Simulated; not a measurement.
# TiCl3 (P6_3/mcm): one cell under locks on the spin (series 3), part 2 of 2

Task: run TiCl3 (P6_3/mcm) at one cell with the spin set up in several ways. Cell and atoms stay fixed.

DFT PBEsol+U (U = 2 eV, J = 0.7 eV on Ti d), plane waves, PAW. The steps go on from the part before.

## 5. Total moment locked, 1.50 μB per cell

Contents of input.yaml:

```yaml
crystal:
  lattice:
    - [6.27000067, 0.0, 0.0]
    - [-3.13500034, 5.42997987, 0.0]
    - [0.0, 0.0, 5.82000034]
  atoms:
    - { symbol: Ti, position: [0.0, 0.0, 0.0], spin: 0.75 }
    - { symbol: Ti, position: [0.0, 0.0, 0.5], spin: 0.75 }
    - { symbol: Cl, position: [0.315, 0.0, 0.25] }
    - { symbol: Cl, position: [0.315, 0.315, 0.75] }
    - { symbol: Cl, position: [0.0, 0.315, 0.25] }
    - { symbol: Cl, position: [0.685, 0.0, 0.75] }
    - { symbol: Cl, position: [0.685, 0.685, 0.25] }
    - { symbol: Cl, position: [0.0, 0.685, 0.75] }
basis:
  ecutwfc: 420
  ecutrho_ratio: 4
kpoints:
  mp_grid: { grid: [4, 4, 3] }
hamiltonian:
  xc: pbesol
  hubbard:
    sites:
      - { site: 0, l: d, u: 2.0, j: 0.7, starting_ns: [{ spin: up, occupation_matrix: s0up }, { spin: down, occupation_matrix: s0down }] }
      - { site: 1, l: d, u: 2.0, j: 0.7, starting_ns: [{ spin: up, occupation_matrix: s1up }, { spin: down, occupation_matrix: s1down }] }
    occupation_matrices:
      s0up:
        matrix:
          - [0.97, 0.0, 0.0, 0.0, 0.0]
          - [0.0, 0.02, 0.0, 0.0, 0.0]
          - [0.0, 0.0, 0.02, 0.0, 0.0]
          - [0.0, 0.0, 0.0, 0.02, 0.0]
          - [0.0, 0.0, 0.0, 0.0, 0.02]
      s0down:
        matrix:
          - [0.02, 0.0, 0.0, 0.0, 0.0]
          - [0.0, 0.02, 0.0, 0.0, 0.0]
          - [0.0, 0.0, 0.02, 0.0, 0.0]
          - [0.0, 0.0, 0.0, 0.02, 0.0]
          - [0.0, 0.0, 0.0, 0.0, 0.02]
      s1up:
        matrix:
          - [0.97, 0.0, 0.0, 0.0, 0.0]
          - [0.0, 0.02, 0.0, 0.0, 0.0]
          - [0.0, 0.0, 0.02, 0.0, 0.0]
          - [0.0, 0.0, 0.0, 0.02, 0.0]
          - [0.0, 0.0, 0.0, 0.0, 0.02]
      s1down:
        matrix:
          - [0.02, 0.0, 0.0, 0.0, 0.0]
          - [0.0, 0.02, 0.0, 0.0, 0.0]
          - [0.0, 0.0, 0.02, 0.0, 0.0]
          - [0.0, 0.0, 0.0, 0.02, 0.0]
          - [0.0, 0.0, 0.0, 0.0, 0.02]
    ns_hold: { iters: 8 }
scf:
  occupations: { method: gaussian, width: 0.05 }
  lower_state_search: "off"
  max_iter: 150
output:
  forces: true
  stress: true
  eigenvalues: true
  populations: true
  hubbard: { sites: [{ site: 0, l: d }, { site: 1, l: d }] }
magnetization:
  spin_polarized: true
  initial_magnetization: 1.5
  spin_locking: { lock_magnetization: hard }
```

The typed matrices put 0.97 on the chosen orbitals and 0.02 on the others, and are held for 8 cycles. The lock stays on to the end, so the result is a constrained state.

On the command line:

```sh
> dft run input.yaml --threads 4 --pin off --max-ram 6144MiB --backend cpu --events-out ev --progress --plain --runs-dir out
```

Log (excerpt; [...] marks lines left out):

```text
Warning: output.stress: scf.convergence.dr2_threshold = 1e-7 eV (the SCF's general default) is looser than the 8e-10 eV advised for a printed stress (1e-10 eV for each atom of the cell: 8). What an SCF threshold leaves in a stress goes as its square root, and in the free energy as the [...]
Warning: RAYON_NUM_THREADS=4 ignored (pool sized by the plan → 4); use --threads N
Ti: projections on atomic orbitals take those of the free atom [Ne] 3s2 3p6 3d2 4s2, of charge +0.00 (hamiltonian.pseudopotentials.projection_atoms); the dataset's partial waves leave at most 4.1e-7 of an orbital's norm unspanned inside its sphere
Cl: projections on atomic orbitals take those of the free atom [Ne] 3s2 3p5, of charge +0.00 (hamiltonian.pseudopotentials.projection_atoms); the dataset's partial waves leave at most 2.1e-7 of an orbital's norm unspanned inside its sphere
[...]
Pseudopotentials: kind: paw
Pseudopotential: Ti, paw, valence charge 12, recommended cutoff 420 eV (normal), Ti.paw
Pseudopotential: Cl, paw, valence charge 7, recommended cutoff 420 eV (normal), Cl.paw
Functional definition: PBEsol
[...]
Crystal: 8 atoms, lattice volume = 198.148 Å³
[...]
WARN: hamiltonian.hubbard: on 2 of 4 specified blocks the occupation matrix of this SCF's result fails the test of the specified filling. At site 0 ↑ (sites count from 0 in the list of atoms of the cell that this SCF solves) the least filled combination of the orbitals specified full has [...]
  spilling = 0.004891 (of n_electrons = 66.000000)
--- Occupation matrices: 2 shells (run DFT+U table (all-electron-ortho-atomic); ε = 2.83e-3) ---
  Ti0 d_3D: site group D3d (-3m)
  Ti0 d_3D up     Tr n = 1.6496  λ = 0.245 0.245 0.303 0.303 0.552  [2× xz 0.50 Eg(1.00) | 2× x2-y2 0.50 Eg(1.00) | z2 1.00 A1g(1.00)]
  Ti0 d_3D dn     Tr n = 0.9054  λ = 0.098 0.098 0.211 0.250 0.250  [2× x2-y2 0.32 Eg(1.00) | z2 1.00 A1g(1.00) | 2× xz 0.32 Eg(1.00)]
  specified occupation → Ti0 d_3D up: matrix, ‖Δ‖_F = 0.6612, Tr Δ = -0.5996, displaced = 0.7179, d_λ = 0.6612; orbital distance = 0.0000
  specified occupation → Ti0 d_3D dn: matrix, ‖Δ‖_F = 0.3923, Tr Δ = -0.8054, displaced = 0.4027, d_λ = 0.3923; orbital distance = 0.0000
  Ti1 d_3D: site group D3d (-3m)
  Ti1 d_3D up     Tr n = 1.6496  λ = 0.245 0.245 0.303 0.303 0.552  [2× xz 0.50 Eg(1.00) | 2× x2-y2 0.50 Eg(1.00) | z2 1.00 A1g(1.00)]
  Ti1 d_3D dn     Tr n = 0.9054  λ = 0.098 0.098 0.211 0.250 0.250  [2× x2-y2 0.32 Eg(1.00) | z2 1.00 A1g(1.00) | 2× xz 0.32 Eg(1.00)]
  specified occupation → Ti1 d_3D up: matrix, ‖Δ‖_F = 0.6612, Tr Δ = -0.5996, displaced = 0.7179, d_λ = 0.6612; orbital distance = 0.0000
  specified occupation → Ti1 d_3D dn: matrix, ‖Δ‖_F = 0.3923, Tr Δ = -0.8054, displaced = 0.4027, d_λ = 0.3923; orbital distance = 0.0000
  Tr n, λ and their labels are of the run-group-symmetrised matrices; stabiliser: 24 of 48 elements of G0×{1,Θ} (closed), max defect 4.7e-16 at τ = 6.0e-4
```

It took 22 s on 4 threads of Arm Neoverse V2, shared host; peak memory 0.79 GiB.

End state: no gap, pressure -3.1 GPa, moments in spheres Ti 0.59 μB, largest force component 0.79 eV/Å, 24 symmetry operations imposed. The program reports that the typed filling wasn't kept.

The shells' filling, with natural orbitals sorted by occupation:

```tsv
shell	channel	electrons	over 0.8	0.2 to 0.8	under 0.2
Ti 3d (atom 1)	up	1.65	0	5	0
Ti 3d (atom 1)	down	0.91	0	3	2
```

## 6. Site moments held (series factor 0.6; the input gives the size)

Contents of input.yaml:

```yaml
crystal:
  lattice:
    - [6.27000067, 0.0, 0.0]
    - [-3.13500034, 5.42997987, 0.0]
    - [0.0, 0.0, 5.82000034]
  atoms:
    - { symbol: Ti, position: [0.0, 0.0, 0.0], spin: 0.31 }
    - { symbol: Ti, position: [0.0, 0.0, 0.5], spin: 0.31 }
    - { symbol: Cl, position: [0.315, 0.0, 0.25] }
    - { symbol: Cl, position: [0.315, 0.315, 0.75] }
    - { symbol: Cl, position: [0.0, 0.315, 0.25] }
    - { symbol: Cl, position: [0.685, 0.0, 0.75] }
    - { symbol: Cl, position: [0.685, 0.685, 0.25] }
    - { symbol: Cl, position: [0.0, 0.685, 0.75] }
basis:
  ecutwfc: 420
  ecutrho_ratio: 4
kpoints:
  mp_grid: { grid: [4, 4, 3] }
hamiltonian:
  xc: pbesol
  hubbard:
    sites:
      - { site: 0, l: d, u: 2.0, j: 0.7 }
      - { site: 1, l: d, u: 2.0, j: 0.7 }
scf:
  occupations: { method: gaussian, width: 0.05 }
  lower_state_search: "off"
  max_iter: 150
output:
  forces: true
  stress: true
  eigenvalues: true
  populations: true
  hubbard: { sites: [{ site: 0, l: d }, { site: 1, l: d }] }
magnetization:
  spin_polarized: true
  spin_locking: { lock_spins: true }
```

The lock stays on to the end, so the result is a constrained state.

On the command line:

```sh
> dft run input.yaml --threads 4 --pin off --max-ram 6144MiB --backend cpu --events-out ev --progress --plain --runs-dir out
```

Log (excerpt; [...] marks lines left out):

```text
Warning: output.stress: scf.convergence.dr2_threshold = 1e-7 eV (the SCF's general default) is looser than the 8e-10 eV advised for a printed stress (1e-10 eV for each atom of the cell: 8). What an SCF threshold leaves in a stress goes as its square root, and in the free energy as the [...]
Warning: output.stress: the lock of the moments that magnetization.spin_locking holds to the close lets an SCF meet its threshold on dr2 anywhere within the lock's freeze window, and the stress can move with the moments there: no threshold on dr2 bounds that. The window is the square root [...]
Warning: RAYON_NUM_THREADS=4 ignored (pool sized by the plan → 4); use --threads N
Ti: projections on atomic orbitals take those of the free atom [Ne] 3s2 3p6 3d2 4s2, of charge +0.00 (hamiltonian.pseudopotentials.projection_atoms); the dataset's partial waves leave at most 4.1e-7 of an orbital's norm unspanned inside its sphere
Cl: projections on atomic orbitals take those of the free atom [Ne] 3s2 3p5, of charge +0.00 (hamiltonian.pseudopotentials.projection_atoms); the dataset's partial waves leave at most 2.1e-7 of an orbital's norm unspanned inside its sphere
[...]
Pseudopotentials: kind: paw
[...]
  P = ⅓ Tr σ = -3.5883 GPa (-35.883 kbar)
--- Band table (eV; the first three rows and the last of 16) ---
[...]
Occupation matrices written to <dir>
--- Löwdin populations: 8 sites ---
  site symbol       q [e]    m [muB]
     0     Ti     11.0315     0.3913
     1     Ti     11.0315     0.3913
     2     Cl      7.2693    -0.0080
     3     Cl      7.2693    -0.0080
     4     Cl      7.2693    -0.0080
     5     Cl      7.2693    -0.0080
     6     Cl      7.2693    -0.0080
     7     Cl      7.2693    -0.0080
  spilling = 0.004864 (of n_electrons = 66.000000)
--- Occupation matrices: 2 shells (run DFT+U table (all-electron-ortho-atomic); ε = 6.92e-4) ---
  Ti0 d_3D: site group D3d (-3m)
  Ti0 d_3D up     Tr n = 1.4754  λ = 0.190 0.190 0.275 0.275 0.545  [2× xz 0.35 Eg(1.00) | 2× x2-y2 0.35 Eg(1.00) | z2 1.00 A1g(1.00)]
  Ti0 d_3D dn     Tr n = 1.0884  λ = 0.105 0.105 0.251 0.251 0.376  [2× x2-y2 0.30 Eg(1.00) | 2× xz 0.30 Eg(1.00) | z2 1.00 A1g(1.00)]
  Ti1 d_3D: site group D3d (-3m)
  Ti1 d_3D up     Tr n = 1.4754  λ = 0.190 0.190 0.275 0.275 0.545  [2× xz 0.35 Eg(1.00) | 2× x2-y2 0.35 Eg(1.00) | z2 1.00 A1g(1.00)]
  Ti1 d_3D dn     Tr n = 1.0884  λ = 0.105 0.105 0.251 0.251 0.376  [2× x2-y2 0.30 Eg(1.00) | 2× xz 0.30 Eg(1.00) | z2 1.00 A1g(1.00)]
  Tr n, λ and their labels are of the run-group-symmetrised matrices; stabiliser: 24 of 48 elements of G0×{1,Θ} (closed), max defect 4.0e-16 at τ = 1.5e-4
```

It took 6.7 s on 4 threads of Arm Neoverse V2, shared host; peak memory 0.65 GiB.

End state: no gap, pressure -3.6 GPa, moments in spheres Ti 0.31 μB, largest force component 0.77 eV/Å, 24 symmetry operations imposed.

How the shells are filled (orbitals counted by the eigenvalues of the occupation matrices):

```tsv
shell	channel	electrons	over 0.8	0.2 to 0.8	under 0.2
Ti 3d (atom 1)	up	1.48	0	3	2
Ti 3d (atom 1)	down	1.09	0	3	2
```

## 7. The states in order of energy

This closing draws on all 2 parts.

Energies count from the lowest free state and have the smearing extrapolated to zero; for held moments they are taken at the target, with the constraint's term.

| start | energy (meV/atom) | gap (eV) | pressure (GPa) | largest moment (μB) | SCF cycles | time |
| --- | --- | --- | --- | --- | --- | --- |
| antiferromagnetic site moments held at first, then free (earlier series) | 0.0 | 1.00 | -2.6 | 0.65 | 23 | 5.6 s |
| ferrimagnetic site moments held [held] | 20.3 | 0.09 | -3.2 | 0.52 | 48 | 11 s |
| total moment locked, 0.50 μB per cell [held] | 49.2 | metal | -3.7 | 0.19 | 13 | 3.5 s |
| total moment held at first, then free, 1.00 μB per cell | 50.0 | metal | -3.3 | 0.52 | 28 | 5.7 s |
| site moments held (series factor 0.6; the input gives the size) [held] | 51.6 | metal | -3.6 | 0.31 | 31 | 6.7 s |
| total moment locked, 1.50 μB per cell [held] | 54.1 | metal | -3.1 | 0.59 | 66 | 22 s |

The 2 free runs end at 2 energies more than 1 meV/atom apart (states closer than that can still differ), spread over 50 meV/atom; the lowest came from «antiferromagnetic site moments held at first, then free (earlier series)». Their gaps on the mesh range from zero to 1.00 eV, so the gap depends on the state reached. The cheapest of the held states, «ferrimagnetic site moments held», lies +20 meV/atom from the lowest free state; part of that can come from another filling of the orbitals. The lowest state found need not be the ground state, and the geometry wasn't relaxed for any of them.
